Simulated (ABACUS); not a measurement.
# B5W2 (R-3m) in ABACUS: reference runs

How does B5W2 come out in PBE? The cell is run as given.

Program: ABACUS 3.10.1. These are calculated values, not measurements. Logs are shortened: lines on timing, memory, paths and dates and some standing lists are left out, and cuts for length are marked.

## (1) The crystal as given

It takes space group R-3m (No. 166, trigonal). The conventional cell has a = 3.011 Å, b = 3.011 Å, c = 20.930 Å, α = 90.00°, β = 90.00°, γ = 120.00°. W (site symmetry 3m) has 13 B at 2.31 to 2.59 Å as nearest neighbours. B (site symmetry -3m) has 6 B at 1.78 Å as nearest neighbours. B (site symmetry 3m) is surrounded by 3 B at 1.74 Å. B (site symmetry 3m) is surrounded by 6 B at 1.78 to 1.92 Å.

## (2) Single point, PBE

INPUT

```
INPUT_PARAMETERS
suffix              B5W2
calculation         scf
basis_type          pw
pseudo_dir          ./
symmetry            1
dft_functional      pbe
ecutwfc             76
pseudo_rcut         10
nspin               1
nbands              27
ks_solver           dav
smearing_method     fd
smearing_sigma      0.00367493
scf_thr             1e-08
scf_nmax            100
mixing_type         broyden
mixing_beta         0.7
cal_force           1
cal_stress          1
kpar                4
```

STRU

```
ATOMIC_SPECIES
W 183.8400 W.upf
B 10.8100 B.upf

LATTICE_CONSTANT
1.8897261246

LATTICE_VECTORS
1.5055000000 0.8692008303 6.9766666667
-1.5055000000 0.8692008303 6.9766666667
0.0000000000 -1.7384016605 6.9766666667

ATOMIC_POSITIONS
Direct

W
0.0
2
0.9250000000 0.9250000000 0.9250000000 1 1 1
0.0750000000 0.0750000000 0.0750000000 1 1 1

B
0.0
5
0.5000000000 0.5000000000 0.5000000000 1 1 1
0.6670000000 0.6670000000 0.6670000000 1 1 1
0.3330000000 0.3330000000 0.3330000000 1 1 1
0.8140000000 0.8140000000 0.8140000000 1 1 1
0.1860000000 0.1860000000 0.1860000000 1 1 1
```

KPT

```
K_POINTS
0
Gamma
10 10 10 0 0 0
```

Potentials or basis: PseudoDojo NC SR 0.4.1 PBE standard, plane waves.

On the command line:

```bash
OMP_NUM_THREADS=1 mpirun -np 4 abacus > log
```

running log:

```text
ABACUS v3.10.1

               Atomic-orbital Based Ab-initio Computation at UStc

 ------------------------------------------------------------------------------------

 READING GENERAL INFORMATION
                           global_out_dir = OUT.B5W2/
                           global_in_card = INPUT
                               pseudo_dir = ./
                              orbital_dir =
                                    DSIZE = 4
                                    GSIZE = 1
[... 5 lines left out ...]

 READING ATOM TYPE 1
                               atom label = W
                      L=0, number of zeta = 1
                      L=1, number of zeta = 1
                      L=2, number of zeta = 1
             number of atom for this type = 2

 READING ATOM TYPE 2
                               atom label = B
                      L=0, number of zeta = 1
                      L=1, number of zeta = 1
                      L=2, number of zeta = 1
             number of atom for this type = 5

                        TOTAL ATOM NUMBER = 7
DIRECT COORDINATES
    atom                   x                   y                   z     mag                  vx                  vy                  vz
taud_W1            0.9250000000        0.9250000000        0.9250000000  0.0000        0.0000000000        0.0000000000        0.0000000000
taud_W2            0.0750000000        0.0750000000        0.0750000000  0.0000        0.0000000000        0.0000000000        0.0000000000
taud_B1            0.5000000000        0.5000000000        0.5000000000  0.0000        0.0000000000        0.0000000000        0.0000000000
taud_B2            0.6670000000        0.6670000000        0.6670000000  0.0000        0.0000000000        0.0000000000        0.0000000000
taud_B3            0.3330000000        0.3330000000        0.3330000000  0.0000        0.0000000000        0.0000000000        0.0000000000
taud_B4            0.8140000000        0.8140000000        0.8140000000  0.0000        0.0000000000        0.0000000000        0.0000000000
taud_B5            0.1860000000        0.1860000000        0.1860000000  0.0000        0.0000000000        0.0000000000        0.0000000000

                          Volume (Bohr^3) = 369.655
                             Volume (A^3) = 54.7772

 Lattice vectors: (Cartesian coordinate: in unit of a_0)
              +1.5055           +0.869201            +6.97667
              -1.5055           +0.869201            +6.97667
                   +0             -1.7384            +6.97667
 Reciprocal vectors: (Cartesian coordinate: in unit of 2 pi/a_0)
            +0.332116           +0.191747          +0.0477783
            -0.332116           +0.191747          +0.0477783
                   +0           -0.383494          +0.0477783
 The esolver type has been set to : ksdft_pw

                PAO radial cut off (Bohr) = 10

[... 217 lines left out ...]

 Make real space PAO into reciprocal space.
       max mesh points in Pseudopotential = 1001
     dq(describe PAO in reciprocal space) = 0.01
                                    max q = 1050

 number of pseudo atomic orbitals for W is 4
WARNING: norm of atomic wavefunction # 3 of atomic type W is 0.999981, renormalized
WARNING: norm of atomic wavefunction # 4 of atomic type W is 0.99991, renormalized

 number of pseudo atomic orbitals for B is 2
WARNING: norm of atomic wavefunction # 2 of atomic type B is 0.999877, renormalized

 -------------------------------------------
 SELF-CONSISTENT
 -------------------------------------------

                                 init_chg = atomic

 PW ALGORITHM --------------- ION=   1  ELEC=   1--------------------------------

 Density error is 1.14882977467
                          Error Threshold = 0.01
----------------------------------------------------------
     Energy           Rydberg                 eV
----------------------------------------------------------
 E_KohnSham     -332.1145358412      -4518.6500760659
 E_Harris       -340.7742497568      -4636.4715283672
 E_Fermi        1.6114866806         21.9254011078
----------------------------------------------------------
[... 75 lines left out ...]
 Density error is 8.90794031659e-09
                          Error Threshold = 6.28268078998e-10
----------------------------------------------------------
     Energy           Rydberg                 eV
----------------------------------------------------------
 E_KohnSham     -332.6588507985      -4526.0558609915
 E_KS(sigma->0) -332.6583297027      -4526.0487711194
 E_Harris       -332.6584842401      -4526.0508737082
 E_band         -3.0184271297        -41.0678079617
 E_one_elec     -17.7082756848       -240.9334510685
 E_Hartree      38.0348582335        517.4907945971
 E_xc           -79.4840679862       -1081.4362248320
 E_Ewald        -273.5003231693      -3721.1627999440
 E_entropy(-TS) -0.0010421916        -0.0141797442
 E_descf        0.0000000000         0.0000000000
 E_exx          0.0000000000         0.0000000000
 E_Fermi        1.5902645758         21.6366595590
----------------------------------------------------------

 charge density convergence is achieved
 final etot is -4526.055861 eV
 EFERMI = 21.636659559 eV

 STATE ENERGY(eV) AND OCCUPATIONS    NSPIN == 1
 1/29 kpoint (Cartesian) = 0.0000 0.0000 0.0000 (4099 pws)
       1       -53.4211     0.00200000
       2       -53.4152     0.00200000
       3       -18.0707     0.00200000
       4       -17.8827     0.00200000
       5       -17.4392     0.00200000
       6       -17.4392     0.00200000
[... 164 lines left out ...]
      26        24.5575    2.55646e-28
      27        24.7288    8.32297e-30

[... levels at 23 further k points ...]

------------------------------------------------------------------------------------------
 TOTAL-FORCE (eV/Angstrom)
------------------------------------------------------------------------------------------
                        W1         0.0000000000         0.0000000000        -0.5255973941
                        W2         0.0000000000         0.0000000000         0.5255973941
                        B1         0.0000000000         0.0000000000         0.0000000000
                        B2         0.0000000000         0.0000000000         0.4112207785
                        B3         0.0000000000         0.0000000000        -0.4112207785
                        B4         0.0000000000         0.0000000000         0.3163588453
                        B5         0.0000000000         0.0000000000        -0.3163588453
------------------------------------------------------------------------------------------

----------------------------------------------------------------
 TOTAL-STRESS (KBAR)
----------------------------------------------------------------
       293.3298049925        -0.0000000000        -0.0000000000
         0.0000000000       293.3298049914        -0.0000000014
         0.0000000000        -0.0000000014       256.7867376082
----------------------------------------------------------------
 TOTAL-PRESSURE: 281.148783 KBAR

 --------------------------------------------
 !FINAL_ETOT_IS -4526.0558609915215129 eV
 --------------------------------------------
```

stdout:

```text
ABACUS v3.10.1

               Atomic-orbital Based Ab-initio Computation at UStc

Local thread limit: 64

[... 36 lines left out ...]
 TOTAL-STRESS (KBAR)
----------------------------------------------------------------
       293.3298049925        -0.0000000000        -0.0000000000
         0.0000000000       293.3298049914        -0.0000000014
         0.0000000000        -0.0000000014       256.7867376082
----------------------------------------------------------------
 TOTAL-PRESSURE: 281.148783 KBAR
```

Wall time 4.4 min (4 MPI ranks of Intel Xeon Platinum 8375C at 2.90GHz (Ice Lake), shared host); peak memory 0.88 GiB.

Results:

* Free energy: -4526.0559 eV
* Pressure: 28.1 GPa
* Largest force: 0.526 eV/Å
* Band gap on the k mesh: none (metal or under the smearing width)

Forces in eV/Å, atoms in the order of the input:
```
W    0.000  0.000 -0.526
W    0.000  0.000  0.526
B    0.000  0.000  0.000
B    0.000  0.000  0.411
B    0.000  0.000 -0.411
B    0.000  0.000  0.316
B    0.000  0.000 -0.316
```

Stress tensor (GPa, compression positive):
```
29.33  0.00  0.00
 0.00 29.33  0.00
 0.00  0.00 25.68
```

Levels at points of the mesh, in eV from the Fermi level:
```tsv
k point	band 17	band 18	band 19	band 20	band 21	band 22	band 23	band 24	band 25	band 26
(0.00, 0.00, 0.00)	-4.75	-3.69	-3.69	-2.37	-2.37	-1.88	-0.81	-0.81	0.63	0.63
(0.50, 0.00, 0.00)	-6.10	-5.26	-4.67	-1.29	0.36	0.77	1.00	2.00	2.35	2.92
(0.50, 0.50, 0.00)	-6.41	-5.87	-4.83	-1.61	0.34	0.59	2.02	2.05	2.25	2.65
(0.50, 0.50, 0.50)	-4.67	-3.51	-3.51	-2.54	-2.30	-2.30	-0.21	-0.21	-0.03	-0.03
```

Caveat: the pressure on the cell as given is tens of GPa; there are fewer bands than atomic start orbitals, so a level may be missed at k points of high symmetry. Spin-orbit coupling is left out, which matters for the levels of W.
